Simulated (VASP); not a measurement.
# CrCuO2 (R-3m) in VASP: single point with PBE

Aim: the single point of CrCuO2 with PBE.

Program: VASP 6.6.1. These are calculated values, not measurements. Logs are shortened: lines on timing, memory, paths and dates and some standing lists are left out, and cuts for length are marked.

**1. The cell of the first run**

The structure is trigonal, space group R-3m (No. 166). Conventional cell: a = 2.973 Å, b = 2.973 Å, c = 17.100 Å, α = 90.00°, β = 90.00°, γ = 120.00°. Cr (site symmetry -3m) has 6 O at 1.99 Å within 2.6 Å. Cu (site symmetry -3m) has 2 O at 1.85 Å within 2.4 Å. O (site symmetry 3m) has 1 Cu at 1.85 Å and 3 Cr at 1.99 Å within 2.4 Å.

**2. Single point, PBE, non-collinear spin, typed start, spin-orbit coupling**

File INCAR:

```
  PREC = Accurate
  ENCUT = 600
  EDIFF = 1E-6
  ISMEAR = -1
  SIGMA = 0.05
  LREAL = F
  LASPH = T
  NELM = 200
  ALGO = Normal
  ISIF = 2
  LWAVE = F
  LCHARG = T
  MAGMOM = 0 2.33 0 0 -2.33 0 0 0 0 0 0 0 0 0 0 0 0 0 0 0 0 0 0 0
  LORBIT = 11
  LSORBIT = T
  GGA_COMPAT = F
  LORBMOM = T
  LMAXMIX = 4
  GGA = PE
  LVHAR = T
  NBANDS = 88
  KPAR = 4
```

File KPOINTS:

```
Automatic mesh
0
Gamma
  5 5 5
```

File POSCAR:

```
CrCuO2
1.0
    1.4867000000      0.8583466452      5.7000000000
   -2.9734000000      1.7166932904     11.4000000000
   -1.4867000000     -0.8583466452     11.4000000000
Cr Cu O
2 2 4
Direct
    0.5000000000      0.0000000000      0.5000000000
    0.5000000000      0.5000000000      0.5000000000
    0.0000000000      0.0000000000      0.0000000000
    0.0000000000      0.5000000000      0.0000000000
    0.1079200000      0.0000000000      0.1079200000
    0.1079200000      0.5000000000      0.1079200000
    0.8920800000      0.0000000000      0.8920800000
    0.8920800000      0.5000000000      0.8920800000
```

Potentials or basis: VASP PAW PBE potentials, release 64 (Cr_pv, Cu, O).

Command:

```
$ cat potpaw_PBE.64/Cr_pv/POTCAR potpaw_PBE.64/Cu/POTCAR potpaw_PBE.64/O/POTCAR > POTCAR
$ mpirun -np 4 vasp_ncl > vasp.out
```

OUTCAR:

```text
PREC = Accurate
   ENCUT = 600
   EDIFF = 1E-6
   ISMEAR = -1
   LREAL = F
   LASPH = T
   NELM = 200
   ISIF = 2
   LORBIT = 11
   LSORBIT = T
   GGA = PE

 ion  position               nearest neighbor table
   1  0.500  0.000  0.500-   8 1.99   6 1.99   5 1.99   7 1.99   8 1.99   6 1.99   2 2.97   2 2.97
                             2 2.97   2 2.97
   2  0.500  0.500  0.500-   7 1.99   5 1.99   6 1.99   8 1.99   7 1.99   5 1.99   1 2.97   1 2.97
                             1 2.97   1 2.97
   3  0.000  0.000  0.000-   5 1.85   7 1.85
   4  0.000  0.500  0.000-   6 1.85   8 1.85
   5  0.108  0.000  0.108-   3 1.85   2 1.99   1 1.99   2 1.99
   6  0.108  0.500  0.108-   4 1.85   1 1.99   2 1.99   1 1.99
   7  0.892  0.000  0.892-   3 1.85   2 1.99   1 1.99   2 1.99
   8  0.892  0.500  0.892-   4 1.85   1 1.99   2 1.99   1 1.99

  LATTYP: Found a simple monoclinic cell.
 ALAT       =     5.1500798712
 B/A-ratio  =     0.5773502692
 C/A-ratio  =     1.1558852705
 COS(beta)  =    -0.2883792551

  Lattice vectors:

 A1 = (  -4.4601000000,  -2.5750399356,   0.0000000000)
 A2 = (   1.4867000000,  -2.5750399356,   0.0000000000)
 A3 = (   1.4867000000,   0.8583466452,   5.7000000000)

Analysis of symmetry for initial positions (statically):
=====================================================================
 Subroutine PRICEL returns following result:

  LATTYP: Found a trigonal (rhomboedric) cell.
 ALAT       =     5.9529014651
 COS(alpha) =     0.8752561078

  Lattice vectors:

 A1 = (   0.0000000000,   1.7166932904,  -5.7000000000)
 A2 = (   1.4867000000,  -0.8583466452,  -5.7000000000)
 A3 = (  -1.4867000000,  -0.8583466452,  -5.7000000000)

   2 primitive cells build up your supercell.

 Routine SETGRP: Setting up the symmetry group for a
 simple monoclinic supercell.

 Subroutine GETGRP returns: Found  4 space group operations
 (whereof  4 operations were pure point group operations)
 out of a pool of  4 trial point group operations.

The static configuration has the point symmetry C_2h.

Analysis of symmetry for dynamics (positions and initial velocities):
=====================================================================
 Subroutine PRICEL returns following result:

  LATTYP: Found a trigonal (rhomboedric) cell.
 ALAT       =     5.9529014651
 COS(alpha) =     0.8752561078

  Lattice vectors:

 A1 = (   0.0000000000,   1.7166932904,  -5.7000000000)
 A2 = (   1.4867000000,  -0.8583466452,  -5.7000000000)
 A3 = (  -1.4867000000,  -0.8583466452,  -5.7000000000)

   2 primitive cells build up your supercell.

 Routine SETGRP: Setting up the symmetry group for a
 simple monoclinic supercell.

 Subroutine GETGRP returns: Found  4 space group operations
 (whereof  4 operations were pure point group operations)
 out of a pool of  4 trial point group operations.

The dynamic configuration has the point symmetry C_2h.

Analysis of structural, dynamic, and magnetic symmetry:
=====================================================================
 Subroutine PRICEL returns:
 Original cell was already a primitive cell.

 Routine SETGRP: Setting up the symmetry group for a
 simple monoclinic supercell.

 Subroutine GETGRP returns: Found  2 space group operations
 (whereof  2 operations were pure point group operations)
 out of a pool of  4 trial point group operations.

The overall configuration has the point symmetry S_2 .

 Subroutine INISYM returns: Found  2 space group operations
 (whereof  2 operations are pure point group operations),
 and found     1 'primitive' translations

----------------------------------------------------------------------------------------

                                     Primitive cell

  volume of cell :      87.2855

[... 2204 lines left out ...]
  Direction    XX          YY          ZZ          XY          YZ          ZX
  --------------------------------------------------------------------------------------
  -------------------------------------------------------------------------------------
  Total        1.0302381      1.8008559      3.3687139     -0.6688129     -0.2196733     -0.3814001
  in kB       18.9106306     33.0557783     61.8347424    -12.2764583     -4.0322330     -7.0008251
  external PRESSURE =      37.9337171 kB  Pullay stress =       0.0000000 kB

 VOLUME and BASIS-vectors are now :
 -----------------------------------------------------------------------------
  energy-cutoff  :      600.00
  volume of cell :       87.29
      direct lattice vectors                 reciprocal lattice vectors
     1.486700000  0.858346645  5.700000000     0.336315329  0.194171746  0.058479532
    -2.973400000  1.716693290 11.400000000    -0.168157665  0.291257619  0.000000000
    -1.486700000 -0.858346645 11.400000000     0.000000000 -0.388343492  0.058479532

 POSITION                                       TOTAL-FORCE (eV/Angst)
 -----------------------------------------------------------------------------------
      0.00000      0.00000      8.55000        -0.000000     -0.000000      0.000000
     -1.48670      0.85835     14.25000        -0.000000     -0.000000     -0.000000
      0.00000      0.00000      0.00000        -0.000000      0.000000      0.000000
     -1.48670      0.85835      5.70000         0.000000      0.000000     -0.000000
      0.00000      0.00000      1.84543         0.074559      0.042894     -0.116130
     -1.48670      0.85835      7.54543         0.074512      0.042936     -0.116157
      0.00000      0.00000     15.25457        -0.074559     -0.042894      0.116130
     -1.48670      0.85835     20.95457        -0.074512     -0.042936      0.116157
 -----------------------------------------------------------------------------------
    total drift:                               -0.000000     -0.000000      0.000000

  FREE ENERGIE OF THE ION-ELECTRON SYSTEM (eV)
  ---------------------------------------------------
  free  energy   TOTEN  =       -57.8755645660 eV

  energy  without entropy=      -57.8755644119  energy(sigma->0) =      -57.87556449

 orbital moment (x)

 # of ion     p       d       tot
 ----------------------------------------
  1        -0.000   0.000   0.000
  2         0.000  -0.000  -0.000
  3        -0.000   0.000   0.000
  4         0.000  -0.000  -0.000
  5        -0.000   0.000  -0.000
  6         0.000   0.000   0.000
  7        -0.000   0.000  -0.000
  8         0.000   0.000   0.000
 ----------------------------------------
           -0.000  -0.000  -0.000

 orbital moment (y)

 # of ion     p       d       tot
 ----------------------------------------
  1        -0.000  -0.028  -0.029
  2         0.000   0.028   0.029
  3         0.000   0.002   0.002
  4        -0.000  -0.002  -0.002
  5        -0.000   0.000  -0.000
  6         0.000   0.000   0.000
  7        -0.000   0.000  -0.000
  8         0.000   0.000   0.000
 ----------------------------------------
           -0.000   0.000   0.000

 orbital moment (z)

 # of ion     p       d       tot
 ----------------------------------------
  1         0.000   0.001   0.001
  2        -0.000  -0.001  -0.001
  3         0.000   0.000   0.000
  4        -0.000  -0.000  -0.000
  5         0.000   0.000   0.000
  6        -0.000   0.000  -0.000
  7         0.000   0.000   0.000
  8        -0.000   0.000  -0.000
 ----------------------------------------
            0.000  -0.000  -0.000

 Spin-Orbit-Coupling matrix elements

 Ion:    1  E_soc:     -0.0208260
 l=   1
     0.0000000    -0.0029458    -0.0029359
    -0.0029458     0.0000000    -0.0029453
    -0.0029359    -0.0029453     0.0000000
 l=   2
     0.0000000    -0.0001108     0.0000000    -0.0000898    -0.0004916
    -0.0001108     0.0000000    -0.0004053    -0.0000580    -0.0000885
     0.0000000    -0.0004053     0.0000000    -0.0002346     0.0000000
    -0.0000898    -0.0000580    -0.0002346     0.0000000    -0.0001075
    -0.0004916    -0.0000885     0.0000000    -0.0001075     0.0000000
 l=   3
     0.0000000     0.0000000     0.0000000     0.0000000     0.0000000     0.0000000     0.0000000
     0.0000000     0.0000000     0.0000000     0.0000000     0.0000000     0.0000000     0.0000000
     0.0000000     0.0000000     0.0000000     0.0000000     0.0000000     0.0000000     0.0000000
     0.0000000     0.0000000     0.0000000     0.0000000     0.0000000     0.0000000     0.0000000
[... 129 lines left out ...]
 l=   2
     0.0000000     0.0000000     0.0000000     0.0000000     0.0000000
     0.0000000     0.0000000     0.0000000     0.0000000     0.0000000
     0.0000000     0.0000000     0.0000000     0.0000000     0.0000000
     0.0000000     0.0000000     0.0000000     0.0000000     0.0000000
     0.0000000     0.0000000     0.0000000     0.0000000     0.0000000
 l=   3
     0.0000000     0.0000000     0.0000000     0.0000000     0.0000000     0.0000000     0.0000000
     0.0000000     0.0000000     0.0000000     0.0000000     0.0000000     0.0000000     0.0000000
     0.0000000     0.0000000     0.0000000     0.0000000     0.0000000     0.0000000     0.0000000
     0.0000000     0.0000000     0.0000000     0.0000000     0.0000000     0.0000000     0.0000000
     0.0000000     0.0000000     0.0000000     0.0000000     0.0000000     0.0000000     0.0000000
     0.0000000     0.0000000     0.0000000     0.0000000     0.0000000     0.0000000     0.0000000
     0.0000000     0.0000000     0.0000000     0.0000000     0.0000000     0.0000000     0.0000000

 total charge

# of ion       s       p       d       tot
------------------------------------------
    1        0.297   6.347   4.097  10.742
    2        0.297   6.347   4.097  10.742
    3        0.430   0.318   9.216   9.964
    4        0.430   0.318   9.216   9.964
    5        1.550   3.504   0.000   5.054
    6        1.550   3.504   0.000   5.054
    7        1.550   3.504   0.000   5.054
    8        1.550   3.504   0.000   5.054
--------------------------------------------------
tot          7.654  27.345  26.627  61.626

 magnetization (x)

# of ion       s       p       d       tot
------------------------------------------
    1       -0.000  -0.000  -0.003  -0.003
    2        0.000   0.000   0.004   0.004
    3        0.000   0.000  -0.000   0.000
    4        0.000   0.000   0.000   0.000
    5       -0.000  -0.000   0.000  -0.000
    6        0.000  -0.000   0.000  -0.000
    7       -0.000  -0.000   0.000  -0.000
    8        0.000  -0.000   0.000  -0.000
--------------------------------------------------
tot          0.000  -0.000   0.001   0.001

 magnetization (y)

# of ion       s       p       d       tot
------------------------------------------
    1        0.018   0.024   2.697   2.739
    2       -0.018  -0.024  -2.697  -2.739
    3       -0.008  -0.001   0.016   0.007
    4        0.008   0.001  -0.016  -0.007
    5        0.001   0.004   0.000   0.004
    6       -0.001  -0.004   0.000  -0.004
    7        0.001   0.004   0.000   0.004
    8       -0.001  -0.004   0.000  -0.004
--------------------------------------------------
tot         -0.000  -0.000   0.000  -0.000

 magnetization (z)

# of ion       s       p       d       tot
------------------------------------------
    1       -0.000  -0.000  -0.002  -0.003
    2        0.000   0.000   0.004   0.004
    3       -0.000  -0.000   0.000  -0.000
    4        0.000   0.000  -0.000   0.000
    5       -0.000  -0.000   0.000  -0.000
    6        0.000  -0.000   0.000  -0.000
    7       -0.000  -0.000   0.000  -0.000
    8        0.000  -0.000   0.000  -0.000
--------------------------------------------------
tot          0.000  -0.000   0.002   0.002
```

Run time: 2.1 h. Hardware: 4 MPI ranks of Intel Xeon 6975P-C (Granite Rapids), shared host; peak memory 3.3 GiB.

What came out:

| Quantity | Value |
| --- | --- |
| Free energy | -57.8756 eV |
| Pressure | 3.8 GPa |
| Largest force | 0.145 eV/Å |
| Net moment | 0.00 μB per cell |
| Valence electrons inside the program's atomic spheres | Cr 10.74; Cu 9.96; O 5.05 |

Forces on the atoms (eV/Å):
```
Cr   0.000  0.000  0.000
Cr   0.000  0.000  0.000
Cu   0.000  0.000  0.000
Cu   0.000  0.000  0.000
O    0.075  0.043 -0.116
O    0.075  0.043 -0.116
O   -0.075 -0.043  0.116
O   -0.075 -0.043  0.116
```

Moments on the atoms (μB; x, y, z):
```
Cr   0.00  2.74  0.00
Cr   0.00 -2.74  0.00
Cu   0.00  0.01  0.00
Cu   0.00 -0.01  0.00
O    0.00  0.00  0.00
O    0.00  0.00  0.00
O    0.00  0.00  0.00
O    0.00  0.00  0.00
```

Caveat: the k points lie up to 0.42 Å⁻¹ apart.
